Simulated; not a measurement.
## NbPd3 under changes of volume

One of the cells (14.902 Å³/atom); the others are scaled copies at fixed shape and fractional positions:

```
CELL_PARAMETERS angstrom
-1.93500 1.93500 3.98000
1.93500 -1.93500 3.98000
1.93500 1.93500 -3.98000
ATOMIC_POSITIONS crystal
Pd 0.50000 0.50000 0.00000
Pd 0.25000 0.75000 0.50000
Pd 0.75000 0.25000 0.50000
Nb 0.00000 0.00000 0.00000
```

| Property | Result |
| --- | --- |
| Program | unnamed code |
| Functional | PBE |
| Potentials or basis | built-in PAW |
| Cutoff | 420 eV (not typed: the program's choice for these potentials) |
| k mesh | 10 × 10 × 10 |
| Occupations | fermi-dirac, width 0.05 eV |
| Spin | no spin polarisation |

```csv
volume (Å³/atom),energy over the lowest point (meV/atom),pressure (GPa)
14.008,124.35,28.0
14.306,78.60,21.4
14.604,44.49,15.5
14.902,20.75,10.2
15.200,6.25,5.5
15.498,0.00,1.3
15.796,?,?
```

Task: What does the run at 15.796 Å³/atom give?

Result: Energy over the lowest point 1.10 meV/atom; pressure -2.4 GPa.

Worked out: A Birch-Murnaghan fit of order 3 (a polynomial in V^(-2/3)) to the other rows has its minimum at 15.60 Å³/atom, just outside them, with B0 = V·E''(V) = 199 GPa and B' = 5.0 at fixed shape and positions, which overstates the stiffness. It gives 1.10 meV/atom at 15.796 Å³/atom, against the run's 1.10, and -dE/dV = -2.4 GPa, against -2.4.

Energies are extrapolated to zero smearing.

Cost: 7 timed runs behind this (PBE single point; inputs of 4 atoms) took 7.3 to 11 s of wall time each (median 7.6 s), on 2 threads of Intel Xeon at 2.7 GHz. Launch command: `dft run input.yaml --threads 2 --pin off --max-ram 5120MiB --backend cpu --events-out ev --progress --plain --runs-dir out`. The hosts were shared with other jobs. The program was a development build.
